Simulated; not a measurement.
ZrO₂, space group P4_2/nmc, a short molecular-dynamics run

Program: the program's Python interface.

The cells in order, each with its output:

In [1]:
```python
import dft as az
from ase import Atoms
from ase.neighborlist import neighbor_list
import numpy as np
```

In [2]:
```python
MESH = (2, 2, 2)
N_STEPS = 10
TEMPERATURE_K = 1200
```

In [3]:
```python
xtal = (
    az.Lattice.of((3.5961, 0.0, 0.0), (0.0, 3.5961, 0.0), (0.0, 0.0, 5.177))
    .atom("Zr", (0.0, 0.0, 0.0))
    .atom("Zr", (0.5, 0.5, 0.5))
    .atom("O", (0.0, 0.5, 0.203))
    .atom("O", (0.0, 0.5, 0.703))
    .atom("O", (0.5, 0.0, 0.297))
    .atom("O", (0.5, 0.0, 0.797))
)
```

In [4]:
```python
xtal.resolved().sites[-1]
```
Out [4]:
```text
Site(symbol='O', position=(0.5, 0.0, 0.797), moment=None, axis=None, held=None, saved=None)
```

In [5]:
```python
# a coarse mesh keeps each step cheap
model = (
    xtal.calculation()
    .functional(az.Functional.LDA)
    .pseudopotentials("paw")
    .kpoints(mesh=MESH)
    .occupations(az.OccupationsMethod.COLD)
    .md("npt_langevin", timestep=2.0, steps=N_STEPS, temperature=TEMPERATURE_K, pressure=0, initial_velocities="maxwell_boltzmann", seed=718)
)
steps = []
```

In [6]:
```python
def follow(event):
    if event["event"] != "md_step":
        return
    row = event["data"]
    steps.append(row)
    print(f"t = {row['time_fs']:6.1f} fs  E_pot = {row['lagrangian_ev']:.4f} eV  E_kin = {row['e_kin_ev']:.4f} eV  T = {row['temperature_k']:7.1f} K")
```

In [7]:
```python
out = model.session().plan(threads=1).execute(on_event=follow)
data = out.report
```
```text
DeckWarning: md: disabling space-group detection — thermal motion breaks the input geometry's symmetry, so no spatial operation reduces the k-mesh or symmetrises the density; time reversal is kept, so that k and −k are solved as one point where they differ and the mesh holds both, and exact exchange and, on two spinor components, a DFT+U term hold to it where the run has them: on two components [...]
DeckWarning: basis.ecutwfc = 420 eV, auto-derived from the records' recommended cutoffs: set by Zr (normal level)
t =    0.0 fs  E_pot = -10386.7945 eV  E_kin = 0.7756 eV  T =  1000.0 K
t =    2.0 fs  E_pot = -10386.7873 eV  E_kin = 0.6716 eV  T =   865.9 K
t =    4.0 fs  E_pot = -10386.7652 eV  E_kin = 0.6874 eV  T =   886.3 K
t =    6.0 fs  E_pot = -10386.7278 eV  E_kin = 0.5855 eV  T =   755.0 K
t =    8.0 fs  E_pot = -10386.6784 eV  E_kin = 0.5365 eV  T =   691.8 K
t =   10.0 fs  E_pot = -10386.6241 eV  E_kin = 0.5387 eV  T =   694.6 K
t =   12.0 fs  E_pot = -10386.5729 eV  E_kin = 0.4320 eV  T =   557.0 K
t =   14.0 fs  E_pot = -10386.5266 eV  E_kin = 0.4478 eV  T =   577.4 K
t =   16.0 fs  E_pot = -10386.4881 eV  E_kin = 0.4492 eV  T =   579.2 K
t =   18.0 fs  E_pot = -10386.4603 eV  E_kin = 0.4216 eV  T =   543.6 K
t =   20.0 fs  E_pot = -10386.4511 eV  E_kin = 0.3847 eV  T =   496.0 K
```

In [8]:
```python
sorted(key for key in data if key.endswith("_ev"))
```
Out [8]:
```text
['energy_sigma0_ev', 'entropy_ts_ev', 'fermi_energy_ev', 'free_energy_ev', 'gap_by_band_count_ev',
 'harris_foulkes_ev', 'internal_energy_ev', 'lagrangian_above_aufbau_ev', 'lagrangian_ev',
 'lagrangian_sigma0_ev']
```

In [9]:
```python
out.unlabelled_reasons
```

In [10]:
```python
temperature = np.array([s["temperature_k"] for s in steps])
print(f"mean temperature of the second half {temperature[len(steps) // 2 :].mean():.1f} K")
```
```text
mean temperature of the second half 574.6 K
```

In [11]:
```python
symbols = [site.symbol for site in out.lattice.sites]
pairs = np.concatenate([neighbor_list("d", Atoms(symbols, positions=s["positions_ang"], cell=out.lattice.cell_ang, pbc=True), 4.5) for s in steps[len(steps) // 2 :]])
counts, edges = np.histogram(pairs, bins=np.arange(0.5, 4.51, 0.25))
for low, count in zip(edges, counts / (len(symbols) * len(steps[len(steps) // 2 :]))):
    print(f"{low:4.2f}-{low + 0.25:4.2f} A  {count:6.2f} neighbours an atom")
```
```text
0.50-0.75 A    0.00 neighbours an atom
0.75-1.00 A    0.00 neighbours an atom
1.00-1.25 A    0.00 neighbours an atom
1.25-1.50 A    0.00 neighbours an atom
1.50-1.75 A    0.00 neighbours an atom
1.75-2.00 A    0.67 neighbours an atom
2.00-2.25 A    2.50 neighbours an atom
2.25-2.50 A    2.33 neighbours an atom
2.50-2.75 A    3.83 neighbours an atom
2.75-3.00 A    0.00 neighbours an atom
3.00-3.25 A    0.50 neighbours an atom
3.25-3.50 A    2.28 neighbours an atom
3.50-3.75 A    6.44 neighbours an atom
3.75-4.00 A    2.89 neighbours an atom
4.00-4.25 A    8.11 neighbours an atom
4.25-4.50 A   10.44 neighbours an atom
```

In [12]:
```python
kept = np.array([s["conserved_ev"] for s in steps], float)
print(f"conserved quantity (thermostat and barostat terms included) drifts by {1000 * (kept[-1] - kept[0]) / len(out.lattice.sites):+.3f} meV/atom")
```
```text
conserved quantity (thermostat and barostat terms included) drifts by +0.183 meV/atom
```

Caveats:
- Total energies depend on the potentials; only differences at equal settings carry meaning.
- No spin polarisation was allowed.
- Semilocal gaps usually lie well under measured ones.
- The k-point mesh is coarse, and energy and stress weren't tested for convergence.
- This is a high-temperature or high-pressure form, not the ambient phase.
- In a crystal with a gap the Fermi level's place inside it depends on smearing and mesh.
- The starting cell is as deposited in a crystallographic database; the results hold for this polymorph, which needn't be the stable one.
- Levels are Kohn-Sham eigenvalues on this mesh, without spin-orbit coupling.
- Warnings are shown shortened and without file and line.
- A small cell, a coarse mesh and a very short run: it shows the set-up and gives no equilibrium averages.
- Timing: 10 s on 1 thread of Arm Neoverse V2, with other jobs on the host, peak memory 0.42 GiB.
